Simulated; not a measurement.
What spin–orbit coupling does to the bands of ThTe

```
Th Te
1.0
     3.82700    0.00000    0.00000
     0.00000    3.82700    0.00000
     0.00000    0.00000    3.82700
Th Te
1 1
Direct
  0.00000 0.00000 0.00000
  0.50000 0.50000 0.50000
```

Atoms are numbered in the order listed.

The cell is COD entry 9008792, as deposited and not checked against the literature; nothing was relaxed.

Methods: DFT, PBE, all-electron LAPW, scalar-relativistic; DFT, PBE, all-electron LAPW, Dirac equation with spin-orbit coupling.

The runs use a Γ-centred 9×9×9 k mesh, Fermi–Dirac smearing of 0.05 eV, basis error target 0.5 meV/atom, no spin polarisation.

Levels between -8 and 1 eV, each run counted from its own valence-band top where it has a gap, else its Fermi level. Scalar levels are listed once for both spins; with the coupling every spinor state is counted. Levels near the edges of the range can cross them.

At Γ (0.000, 0.000, 0.000) the scalar-relativistic levels are -2.10 (×2), -2.00 (×3). What are they with spin–orbit coupling?

-2.82 (×2), -2.09 (×4), -1.59 (×4).

At M (0.500, 0.500, 0.000) the scalar-relativistic levels are -4.08 (×2), -1.86, -1.85, 0.89 (×2). What are they with spin–orbit coupling?

-4.22 (×2), -4.02 (×2), -1.84 (×2), -1.81 (×2), 0.84 (×2), 0.97 (×2).

At R (0.500, 0.500, 0.500) the scalar-relativistic levels are -5.88 (×3). What are they with spin–orbit coupling?

-6.15 (×2), -5.75 (×4).

Of two timed runs behind this (inputs of 2 atoms), the shorter needed 10 s of wall time and the longer 2.7 min, on one thread (processor not recorded). The program was a development build.
